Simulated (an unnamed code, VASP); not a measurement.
## Zr5HC: VASP beside the unnamed code

```
Zr C H
1.0
     3.52105    0.00000    0.00000
     0.00000    3.52105    0.00000
     0.00000    0.00000   27.14211
Zr C H
5 1 1
Direct
  0.50000 0.50000 0.31317
  0.00000 0.00000 0.37803
  0.50000 0.50000 0.44155
  0.00000 0.00000 0.50524
  0.50000 0.50000 0.57867
  0.50000 0.50000 0.65365
  0.50000 0.50000 0.69433
```

Alike in both runs: functional PBEsol; k mesh 8 × 8 × 1; occupations gaussian, width 0.1 eV; no spin polarisation.

The unnamed code relaxed the structure, and its values are those at the end. VASP's run is a single point on that final structure, the one shown.

```csv
,VASP,unnamed code
version,VASP 6.6.1,unnamed code
potentials or method,"VASP PAW PBE potentials, release 64 (Zr_sv, C, H)","scalar-relativistic, plane waves, PAW"
plane-wave cutoff (eV),520,420
valence electrons in the cell,65,65
```

The unnamed code gave:

* gap on the k mesh at the Fermi level (eV): none
* rms of the force components (eV/Å): 0.110
* work function, face that differs most (eV): 3.28

Task: What did VASP give for the same quantities?

Result: gap on the k mesh at the Fermi level (eV): none; rms of the force components (eV/Å): 0.109; work function, face that differs most (eV): 3.24.

A gap of «none» marks a metal or a gap that the smearing closes. With one functional, cell and mesh, what is left measures potentials, basis and numerics.

Caveats: the PAW data sets were made with another functional, which shifts forces and pressure a little (VASP).
